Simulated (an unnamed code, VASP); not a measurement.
# Cross-check of InAs between VASP and the unnamed code, part 5 of 5

One calculation is typed for both programs; each brings its own data sets. How far apart do they land? Of the first pair: The structure shown is the end of the unnamed-code relaxation below.

VASP 6.6.1 and the unnamed code.

So far. Step 3 (VASP: single point, LDA, cell relaxed in part, pair 1): The run ends at a pressure of 1.24 GPa, with forces up to 0.0020 eV/Å. Step 6 (VASP: single point, LDA, start cell, pair 2): The run ends at a pressure of 1.32 GPa, with forces up to 0.095 eV/Å.

## Step 9: VASP: single point, LDA, start cell, pair 3

Level of this step: LDA; plane waves and PAW (As, In_d) (VASP).

The same cell, functional (in two slightly different forms), mesh and smearing now go to VASP, with its own data sets.

INCAR reads:

```
SYSTEM = InAs
PREC = Accurate
ENCUT = 400
EDIFF = 1E-06
NELM = 120
ISMEAR = 0
SIGMA = 0.015
LREAL = .FALSE.
ALGO = Normal
GGA = PW92
NBANDS = 15
LORBIT = 11
LWAVE = .FALSE.
LCHARG = .FALSE.
ISIF = 2
ISYM = 2
LASPH = .TRUE.
GGA_COMPAT = .FALSE.
EFERMI = MIDGAP
KPAR = 2
```

POSCAR reads:

```
InAs
1.0
   -0.0305600000      2.9830940000      3.0292760000
    2.9830940000     -0.0305600000      3.0292760000
    2.9525330000      2.9525330000      0.0000000000
As In
1 1
Direct
    0.7491058920      0.7491058920      0.7508706539
    0.0008941080      0.0008941080      0.9990824379
```

KPOINTS reads:

```
Points of the shifted mesh
1728
Reciprocal
 0.0416666667  0.0416666667  0.0416666667 1
 0.0416666667  0.0416666667  0.1250000000 1
 0.0416666667  0.0416666667  0.2083333333 1
 0.0416666667  0.0416666667  0.2916666667 1
 0.0416666667  0.0416666667  0.3750000000 1
 0.0416666667  0.0416666667  0.4583333333 1
 0.0416666667  0.0416666667  0.5416666667 1
 0.0416666667  0.0416666667  0.6250000000 1
 0.0416666667  0.0416666667  0.7083333333 1
 0.0416666667  0.0416666667  0.7916666667 1
 0.0416666667  0.0416666667  0.8750000000 1
 0.0416666667  0.0416666667  0.9583333333 1
 0.0416666667  0.1250000000  0.0416666667 1
 0.0416666667  0.1250000000  0.1250000000 1
 0.0416666667  0.1250000000  0.2083333333 1
 0.0416666667  0.1250000000  0.2916666667 1
 0.0416666667  0.1250000000  0.3750000000 1
 0.0416666667  0.1250000000  0.4583333333 1
 0.0416666667  0.1250000000  0.5416666667 1
 0.0416666667  0.1250000000  0.6250000000 1
 0.0416666667  0.1250000000  0.7083333333 1
 0.0416666667  0.1250000000  0.7916666667 1
 0.0416666667  0.1250000000  0.8750000000 1
 0.0416666667  0.1250000000  0.9583333333 1
 0.0416666667  0.2083333333  0.0416666667 1
 0.0416666667  0.2083333333  0.1250000000 1
 0.0416666667  0.2083333333  0.2083333333 1
 0.0416666667  0.2083333333  0.2916666667 1
 0.0416666667  0.2083333333  0.3750000000 1
 0.0416666667  0.2083333333  0.4583333333 1
 0.0416666667  0.2083333333  0.5416666667 1
 0.0416666667  0.2083333333  0.6250000000 1
 0.0416666667  0.2083333333  0.7083333333 1
 0.0416666667  0.2083333333  0.7916666667 1
 0.0416666667  0.2083333333  0.8750000000 1
 0.0416666667  0.2083333333  0.9583333333 1
 0.0416666667  0.2916666667  0.0416666667 1
 0.0416666667  0.2916666667  0.1250000000 1
 0.0416666667  0.2916666667  0.2083333333 1
 0.0416666667  0.2916666667  0.2916666667 1
 0.0416666667  0.2916666667  0.3750000000 1
 0.0416666667  0.2916666667  0.4583333333 1
 0.0416666667  0.2916666667  0.5416666667 1
 0.0416666667  0.2916666667  0.6250000000 1
 0.0416666667  0.2916666667  0.7083333333 1
 0.0416666667  0.2916666667  0.7916666667 1
 0.0416666667  0.2916666667  0.8750000000 1
 0.0416666667  0.2916666667  0.9583333333 1
 0.0416666667  0.3750000000  0.0416666667 1
 0.0416666667  0.3750000000  0.1250000000 1
 0.0416666667  0.3750000000  0.2083333333 1
 0.0416666667  0.3750000000  0.2916666667 1
 0.0416666667  0.3750000000  0.3750000000 1
 0.0416666667  0.3750000000  0.4583333333 1
 0.0416666667  0.3750000000  0.5416666667 1
 0.0416666667  0.3750000000  0.6250000000 1
 0.0416666667  0.3750000000  0.7083333333 1
 0.0416666667  0.3750000000  0.7916666667 1
 0.0416666667  0.3750000000  0.8750000000 1
 0.0416666667  0.3750000000  0.9583333333 1
 0.0416666667  0.4583333333  0.0416666667 1
 0.0416666667  0.4583333333  0.1250000000 1
 0.0416666667  0.4583333333  0.2083333333 1
 0.0416666667  0.4583333333  0.2916666667 1
 0.0416666667  0.4583333333  0.3750000000 1
 0.0416666667  0.4583333333  0.4583333333 1
 0.0416666667  0.4583333333  0.5416666667 1
 0.0416666667  0.4583333333  0.6250000000 1
 0.0416666667  0.4583333333  0.7083333333 1
 0.0416666667  0.4583333333  0.7916666667 1
 0.0416666667  0.4583333333  0.8750000000 1
 0.0416666667  0.4583333333  0.9583333333 1
 0.0416666667  0.5416666667  0.0416666667 1
 0.0416666667  0.5416666667  0.1250000000 1
 0.0416666667  0.5416666667  0.2083333333 1
 0.0416666667  0.5416666667  0.2916666667 1
 0.0416666667  0.5416666667  0.3750000000 1
 0.0416666667  0.5416666667  0.4583333333 1
 0.0416666667  0.5416666667  0.5416666667 1
 0.0416666667  0.5416666667  0.6250000000 1
 0.0416666667  0.5416666667  0.7083333333 1
 0.0416666667  0.5416666667  0.7916666667 1
 0.0416666667  0.5416666667  0.8750000000 1
 0.0416666667  0.5416666667  0.9583333333 1
 0.0416666667  0.6250000000  0.0416666667 1
 0.0416666667  0.6250000000  0.1250000000 1
 0.0416666667  0.6250000000  0.2083333333 1
 0.0416666667  0.6250000000  0.2916666667 1
 0.0416666667  0.6250000000  0.3750000000 1
 0.0416666667  0.6250000000  0.4583333333 1
 0.0416666667  0.6250000000  0.5416666667 1
 0.0416666667  0.6250000000  0.6250000000 1
 0.0416666667  0.6250000000  0.7083333333 1
 0.0416666667  0.6250000000  0.7916666667 1
 0.0416666667  0.6250000000  0.8750000000 1
 0.0416666667  0.6250000000  0.9583333333 1
 0.0416666667  0.7083333333  0.0416666667 1
 0.0416666667  0.7083333333  0.1250000000 1
 0.0416666667  0.7083333333  0.2083333333 1
 0.0416666667  0.7083333333  0.2916666667 1
 0.0416666667  0.7083333333  0.3750000000 1
 0.0416666667  0.7083333333  0.4583333333 1
 0.0416666667  0.7083333333  0.5416666667 1
 0.0416666667  0.7083333333  0.6250000000 1
 0.0416666667  0.7083333333  0.7083333333 1
 0.0416666667  0.7083333333  0.7916666667 1
 0.0416666667  0.7083333333  0.8750000000 1
 0.0416666667  0.7083333333  0.9583333333 1
 0.0416666667  0.7916666667  0.0416666667 1
 0.0416666667  0.7916666667  0.1250000000 1
 0.0416666667  0.7916666667  0.2083333333 1
 0.0416666667  0.7916666667  0.2916666667 1
[... 1390 lines left out ...]
 0.8750000000  0.4583333333  0.1250000000 1
 0.8750000000  0.4583333333  0.2083333333 1
 0.8750000000  0.4583333333  0.2916666667 1
 0.8750000000  0.4583333333  0.3750000000 1
 0.8750000000  0.4583333333  0.4583333333 1
 0.8750000000  0.4583333333  0.5416666667 1
 0.8750000000  0.4583333333  0.6250000000 1
 0.8750000000  0.4583333333  0.7083333333 1
 0.8750000000  0.4583333333  0.7916666667 1
 0.8750000000  0.4583333333  0.8750000000 1
 0.8750000000  0.4583333333  0.9583333333 1
 0.8750000000  0.5416666667  0.0416666667 1
 0.8750000000  0.5416666667  0.1250000000 1
 0.8750000000  0.5416666667  0.2083333333 1
 0.8750000000  0.5416666667  0.2916666667 1
 0.8750000000  0.5416666667  0.3750000000 1
 0.8750000000  0.5416666667  0.4583333333 1
 0.8750000000  0.5416666667  0.5416666667 1
 0.8750000000  0.5416666667  0.6250000000 1
 0.8750000000  0.5416666667  0.7083333333 1
 0.8750000000  0.5416666667  0.7916666667 1
 0.8750000000  0.5416666667  0.8750000000 1
 0.8750000000  0.5416666667  0.9583333333 1
 0.8750000000  0.6250000000  0.0416666667 1
 0.8750000000  0.6250000000  0.1250000000 1
 0.8750000000  0.6250000000  0.2083333333 1
 0.8750000000  0.6250000000  0.2916666667 1
 0.8750000000  0.6250000000  0.3750000000 1
 0.8750000000  0.6250000000  0.4583333333 1
 0.8750000000  0.6250000000  0.5416666667 1
 0.8750000000  0.6250000000  0.6250000000 1
 0.8750000000  0.6250000000  0.7083333333 1
 0.8750000000  0.6250000000  0.7916666667 1
 0.8750000000  0.6250000000  0.8750000000 1
 0.8750000000  0.6250000000  0.9583333333 1
 0.8750000000  0.7083333333  0.0416666667 1
 0.8750000000  0.7083333333  0.1250000000 1
 0.8750000000  0.7083333333  0.2083333333 1
 0.8750000000  0.7083333333  0.2916666667 1
 0.8750000000  0.7083333333  0.3750000000 1
 0.8750000000  0.7083333333  0.4583333333 1
 0.8750000000  0.7083333333  0.5416666667 1
 0.8750000000  0.7083333333  0.6250000000 1
 0.8750000000  0.7083333333  0.7083333333 1
 0.8750000000  0.7083333333  0.7916666667 1
 0.8750000000  0.7083333333  0.8750000000 1
 0.8750000000  0.7083333333  0.9583333333 1
 0.8750000000  0.7916666667  0.0416666667 1
 0.8750000000  0.7916666667  0.1250000000 1
 0.8750000000  0.7916666667  0.2083333333 1
 0.8750000000  0.7916666667  0.2916666667 1
 0.8750000000  0.7916666667  0.3750000000 1
 0.8750000000  0.7916666667  0.4583333333 1
 0.8750000000  0.7916666667  0.5416666667 1
 0.8750000000  0.7916666667  0.6250000000 1
 0.8750000000  0.7916666667  0.7083333333 1
 0.8750000000  0.7916666667  0.7916666667 1
 0.8750000000  0.7916666667  0.8750000000 1
 0.8750000000  0.7916666667  0.9583333333 1
 0.8750000000  0.8750000000  0.0416666667 1
 0.8750000000  0.8750000000  0.1250000000 1
 0.8750000000  0.8750000000  0.2083333333 1
 0.8750000000  0.8750000000  0.2916666667 1
 0.8750000000  0.8750000000  0.3750000000 1
 0.8750000000  0.8750000000  0.4583333333 1
 0.8750000000  0.8750000000  0.5416666667 1
 0.8750000000  0.8750000000  0.6250000000 1
 0.8750000000  0.8750000000  0.7083333333 1
 0.8750000000  0.8750000000  0.7916666667 1
 0.8750000000  0.8750000000  0.8750000000 1
 0.8750000000  0.8750000000  0.9583333333 1
 0.8750000000  0.9583333333  0.0416666667 1
 0.8750000000  0.9583333333  0.1250000000 1
 0.8750000000  0.9583333333  0.2083333333 1
 0.8750000000  0.9583333333  0.2916666667 1
 0.8750000000  0.9583333333  0.3750000000 1
 0.8750000000  0.9583333333  0.4583333333 1
 0.8750000000  0.9583333333  0.5416666667 1
 0.8750000000  0.9583333333  0.6250000000 1
 0.8750000000  0.9583333333  0.7083333333 1
 0.8750000000  0.9583333333  0.7916666667 1
 0.8750000000  0.9583333333  0.8750000000 1
 0.8750000000  0.9583333333  0.9583333333 1
 0.9583333333  0.0416666667  0.0416666667 1
 0.9583333333  0.0416666667  0.1250000000 1
 0.9583333333  0.0416666667  0.2083333333 1
 0.9583333333  0.0416666667  0.2916666667 1
 0.9583333333  0.0416666667  0.3750000000 1
 0.9583333333  0.0416666667  0.4583333333 1
 0.9583333333  0.0416666667  0.5416666667 1
 0.9583333333  0.0416666667  0.6250000000 1
 0.9583333333  0.0416666667  0.7083333333 1
 0.9583333333  0.0416666667  0.7916666667 1
 0.9583333333  0.0416666667  0.8750000000 1
 0.9583333333  0.0416666667  0.9583333333 1
 0.9583333333  0.1250000000  0.0416666667 1
 0.9583333333  0.1250000000  0.1250000000 1
 0.9583333333  0.1250000000  0.2083333333 1
 0.9583333333  0.1250000000  0.2916666667 1
 0.9583333333  0.1250000000  0.3750000000 1
 0.9583333333  0.1250000000  0.4583333333 1
 0.9583333333  0.1250000000  0.5416666667 1
 0.9583333333  0.1250000000  0.6250000000 1
 0.9583333333  0.1250000000  0.7083333333 1
 0.9583333333  0.1250000000  0.7916666667 1
 0.9583333333  0.1250000000  0.8750000000 1
 0.9583333333  0.1250000000  0.9583333333 1
 0.9583333333  0.2083333333  0.0416666667 1
 0.9583333333  0.2083333333  0.1250000000 1
 0.9583333333  0.2083333333  0.2083333333 1
 0.9583333333  0.2083333333  0.2916666667 1
 0.9583333333  0.2083333333  0.3750000000 1
 0.9583333333  0.2083333333  0.4583333333 1
 0.9583333333  0.2083333333  0.5416666667 1
 0.9583333333  0.2083333333  0.6250000000 1
 0.9583333333  0.2083333333  0.7083333333 1
 0.9583333333  0.2083333333  0.7916666667 1
 0.9583333333  0.2083333333  0.8750000000 1
 0.9583333333  0.2083333333  0.9583333333 1
 0.9583333333  0.2916666667  0.0416666667 1
 0.9583333333  0.2916666667  0.1250000000 1
 0.9583333333  0.2916666667  0.2083333333 1
 0.9583333333  0.2916666667  0.2916666667 1
 0.9583333333  0.2916666667  0.3750000000 1
 0.9583333333  0.2916666667  0.4583333333 1
 0.9583333333  0.2916666667  0.5416666667 1
 0.9583333333  0.2916666667  0.6250000000 1
 0.9583333333  0.2916666667  0.7083333333 1
 0.9583333333  0.2916666667  0.7916666667 1
 0.9583333333  0.2916666667  0.8750000000 1
 0.9583333333  0.2916666667  0.9583333333 1
 0.9583333333  0.3750000000  0.0416666667 1
 0.9583333333  0.3750000000  0.1250000000 1
 0.9583333333  0.3750000000  0.2083333333 1
 0.9583333333  0.3750000000  0.2916666667 1
 0.9583333333  0.3750000000  0.3750000000 1
 0.9583333333  0.3750000000  0.4583333333 1
 0.9583333333  0.3750000000  0.5416666667 1
 0.9583333333  0.3750000000  0.6250000000 1
 0.9583333333  0.3750000000  0.7083333333 1
 0.9583333333  0.3750000000  0.7916666667 1
 0.9583333333  0.3750000000  0.8750000000 1
 0.9583333333  0.3750000000  0.9583333333 1
 0.9583333333  0.4583333333  0.0416666667 1
 0.9583333333  0.4583333333  0.1250000000 1
 0.9583333333  0.4583333333  0.2083333333 1
 0.9583333333  0.4583333333  0.2916666667 1
 0.9583333333  0.4583333333  0.3750000000 1
 0.9583333333  0.4583333333  0.4583333333 1
 0.9583333333  0.4583333333  0.5416666667 1
 0.9583333333  0.4583333333  0.6250000000 1
 0.9583333333  0.4583333333  0.7083333333 1
 0.9583333333  0.4583333333  0.7916666667 1
 0.9583333333  0.4583333333  0.8750000000 1
 0.9583333333  0.4583333333  0.9583333333 1
 0.9583333333  0.5416666667  0.0416666667 1
 0.9583333333  0.5416666667  0.1250000000 1
 0.9583333333  0.5416666667  0.2083333333 1
 0.9583333333  0.5416666667  0.2916666667 1
 0.9583333333  0.5416666667  0.3750000000 1
 0.9583333333  0.5416666667  0.4583333333 1
 0.9583333333  0.5416666667  0.5416666667 1
 0.9583333333  0.5416666667  0.6250000000 1
 0.9583333333  0.5416666667  0.7083333333 1
 0.9583333333  0.5416666667  0.7916666667 1
 0.9583333333  0.5416666667  0.8750000000 1
 0.9583333333  0.5416666667  0.9583333333 1
 0.9583333333  0.6250000000  0.0416666667 1
 0.9583333333  0.6250000000  0.1250000000 1
 0.9583333333  0.6250000000  0.2083333333 1
 0.9583333333  0.6250000000  0.2916666667 1
 0.9583333333  0.6250000000  0.3750000000 1
 0.9583333333  0.6250000000  0.4583333333 1
 0.9583333333  0.6250000000  0.5416666667 1
 0.9583333333  0.6250000000  0.6250000000 1
 0.9583333333  0.6250000000  0.7083333333 1
 0.9583333333  0.6250000000  0.7916666667 1
 0.9583333333  0.6250000000  0.8750000000 1
 0.9583333333  0.6250000000  0.9583333333 1
 0.9583333333  0.7083333333  0.0416666667 1
 0.9583333333  0.7083333333  0.1250000000 1
 0.9583333333  0.7083333333  0.2083333333 1
 0.9583333333  0.7083333333  0.2916666667 1
 0.9583333333  0.7083333333  0.3750000000 1
 0.9583333333  0.7083333333  0.4583333333 1
 0.9583333333  0.7083333333  0.5416666667 1
 0.9583333333  0.7083333333  0.6250000000 1
 0.9583333333  0.7083333333  0.7083333333 1
 0.9583333333  0.7083333333  0.7916666667 1
 0.9583333333  0.7083333333  0.8750000000 1
 0.9583333333  0.7083333333  0.9583333333 1
 0.9583333333  0.7916666667  0.0416666667 1
 0.9583333333  0.7916666667  0.1250000000 1
 0.9583333333  0.7916666667  0.2083333333 1
 0.9583333333  0.7916666667  0.2916666667 1
 0.9583333333  0.7916666667  0.3750000000 1
 0.9583333333  0.7916666667  0.4583333333 1
 0.9583333333  0.7916666667  0.5416666667 1
 0.9583333333  0.7916666667  0.6250000000 1
 0.9583333333  0.7916666667  0.7083333333 1
 0.9583333333  0.7916666667  0.7916666667 1
 0.9583333333  0.7916666667  0.8750000000 1
 0.9583333333  0.7916666667  0.9583333333 1
 0.9583333333  0.8750000000  0.0416666667 1
 0.9583333333  0.8750000000  0.1250000000 1
 0.9583333333  0.8750000000  0.2083333333 1
 0.9583333333  0.8750000000  0.2916666667 1
 0.9583333333  0.8750000000  0.3750000000 1
 0.9583333333  0.8750000000  0.4583333333 1
 0.9583333333  0.8750000000  0.5416666667 1
 0.9583333333  0.8750000000  0.6250000000 1
 0.9583333333  0.8750000000  0.7083333333 1
 0.9583333333  0.8750000000  0.7916666667 1
 0.9583333333  0.8750000000  0.8750000000 1
 0.9583333333  0.8750000000  0.9583333333 1
 0.9583333333  0.9583333333  0.0416666667 1
 0.9583333333  0.9583333333  0.1250000000 1
 0.9583333333  0.9583333333  0.2083333333 1
 0.9583333333  0.9583333333  0.2916666667 1
 0.9583333333  0.9583333333  0.3750000000 1
 0.9583333333  0.9583333333  0.4583333333 1
 0.9583333333  0.9583333333  0.5416666667 1
 0.9583333333  0.9583333333  0.6250000000 1
 0.9583333333  0.9583333333  0.7083333333 1
 0.9583333333  0.9583333333  0.7916666667 1
 0.9583333333  0.9583333333  0.8750000000 1
 0.9583333333  0.9583333333  0.9583333333 1
```

PAW data sets: As and In_d (LDA family, release 64).

Run with:

```bash
mpirun -np 2 vasp_std
```

Numbers of over 12 decimals in the logs are rounded to 6 here.

The program printed:

```text
[... set-up lines as in an earlier step ...]
 entering main loop
       N       E                     dE             d eps       ncg     rms          rms(c)
DAV:   1     0.104059466590E+03    0.10406E+03   -0.72547E+03 52266   0.108E+03
DAV:   2    -0.229220714582E+01   -0.10635E+03   -0.10254E+03 56222   0.275E+02
DAV:   3    -0.916422195828E+01   -0.68720E+01   -0.68391E+01 66771   0.749E+01
DAV:   4    -0.933343386973E+01   -0.16921E+00   -0.16917E+00 63713   0.132E+01
[...]
DAV:  11    -0.901620022329E+01   -0.29405E-05   -0.38942E-05 81010   0.121E-01    0.442E-02
DAV:  12    -0.901619775686E+01    0.24664E-05   -0.54168E-06 66814   0.316E-02    0.595E-03
DAV:  13    -0.901619781685E+01   -0.59990E-07   -0.72969E-07 35335   0.556E-03
   1 F= -.90161978E+01 E0= -.90161978E+01  d E =-.145210E-96
```

Parts of OUTCAR (step 9):

```text
  Total        0.4088021      0.4088021      0.2146870      0.3612651      0.0000000      0.0000000
  in kB       12.1497334     12.1497334      6.3805691     10.7369181      0.0000011      0.0000011
  external PRESSURE =      10.2266786 kB  Pullay stress =       0.0000000 kB

 POSITION                                       TOTAL-FORCE (eV/Angst)
 -----------------------------------------------------------------------------------
      4.42873      4.42873      4.53850        -0.000000     -0.000000     -0.089808
      2.95246      2.95246      0.00542         0.000000      0.000000      0.089808
 -----------------------------------------------------------------------------------
    total drift:                               -0.000007     -0.000007     -0.000213

  FREE ENERGIE OF THE ION-ELECTRON SYSTEM (eV)
  ---------------------------------------------------
  free  energy   TOTEN  =        -9.0161978168 eV

  energy  without entropy=       -9.0161978168  energy(sigma->0) =       -9.01619782

[... 1 part as in an earlier step ...]

[... 2 further parts left out ...]
[key lines of the parts left out:]
E-fermi :   4.7841
```

The run ends at a pressure of 1.02 GPa, with forces up to 0.090 eV/Å.

## Step 10: Differences

What differs besides the data sets and the points named for the pairs above, as far as they apply: the data sets hold 28 valence electrons in the unnamed code (on its PAW soft_1 files) and 18 in VASP. Total energies have different zeros and are not compared.

Forces (eV/Å; atoms numbered as in POSCAR):

| atom | unnamed code x, y, z | VASP x, y, z |
| --- | --- | --- |
| As1 | 0.000, 0.000, -0.088 | 0.000, 0.000, -0.090 |
| In2 | 0.000, 0.000, 0.088 | 0.000, 0.000, 0.090 |

The forces differ by 0.9 meV/Å r.m.s., which is 1.8 % of the r.m.s. force of 0.052 eV/Å (both taken over all components).

## Step 11: What came out

```yaml
difference_in_gap_on_the_k_mesh_single_point_lda_cell_relaxed_in_part_pair_1: -0.012 eV
r_m_s_force_difference_single_point_lda_start_cell_pair_2: 1.3 meV/Å
r_m_s_force_difference_single_point_lda_start_cell_pair_3: 0.92 meV/Å
```

In words: The difference in gap on the k mesh is -0.012 eV (single point, LDA, cell relaxed in part, pair 1), within the 0.08 eV picked in this series as the mark of a large difference. The data sets hold unlike numbers of valence electrons (28 in the unnamed code and 18 in VASP), so part of the differences may come from the potentials. 6 further pairs of this series are not shown here. How closely two codes agree says nothing of how well the functional describes the real material.

[Lines on the potential files, build, host, timing and source positions are cut from VASP's logs without a mark.]

[Logs are printed without paths, hosts, clocks, repeated set-up lines and the standing remarks that a program may print on its own settings, such as how far it seeks lower states.]

[Hosts, paths, dates, database ids (printed as entryN), source tags and the programs' standing remarks are cut or masked in the printed files.]

[VASP runs that did not converge can be left out without a line of their own.]
